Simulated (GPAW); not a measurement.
The system is Ni.

```xyz
1
Lattice="0.0000 1.7376 1.7376 1.7376 0.0000 1.7376 1.7376 1.7376 0.0000" Properties=species:S:1:pos:R:3 pbc="T T T"
Ni    0.0000    0.0000    0.0000
```

```yaml
Program: GPAW 26.7.0
Task: relaxation of cell and atoms
Functional: PBE
Potentials_or_basis: GPAW PAW data sets (gpaw-data 1.2.1)
Cutoff: 600 eV
Basis: pw
k_mesh: 13 × 13 × 13
Occupations: fermi-dirac, width 0.05 eV
Spin: collinear spin, ferromagnetic start
Starting_moments: "[1.0] μB"
```

At the start: pressure 10.6 GPa; volume 10.49 Å³/atom.

**Question.** Where does the relaxation end?

**Answer.** Over 4 steps the energy falls by 15.3 meV/atom and the volume is 10.98 Å³/atom (+4.7 %); space group Fm-3m (No. 225, to 0.05 Å); moment 0.64 μB per cell.

Step by step:
| step | energy change (eV) | largest force (eV/Å) | pressure (GPa) | volume (Å³) |
| --- | --- | --- | --- | --- |
| 1 | 0.0000 | 0.0000 | 10.56 | 10.49 |
| 2 | -0.0135 | 0.0000 | 3.45 | 10.81 |
| 3 | -0.0153 | 0.0000 | 0.21 | 10.97 |
| 4 | -0.0153 | 0.0000 | 0.00 | 10.98 |

Final structure:
```
CELL_PARAMETERS angstrom
0.00000 1.76424 1.76424
1.76424 0.00000 1.76424
1.76424 1.76424 0.00000
ATOMIC_POSITIONS crystal
Ni 0.00000 0.00000 0.00000
```

Caveat: each step starts from the last one's moments, so a moment once lost doesn't come back; the stock nickel data set gives pressures a few GPa off other programs; the real-space grid changes only in steps as the cell moves.

Cost: the PBE cell relaxation behind this took 67 s of wall time on one thread of Arm Neoverse V2. The host was shared with other jobs, which can slow a run.
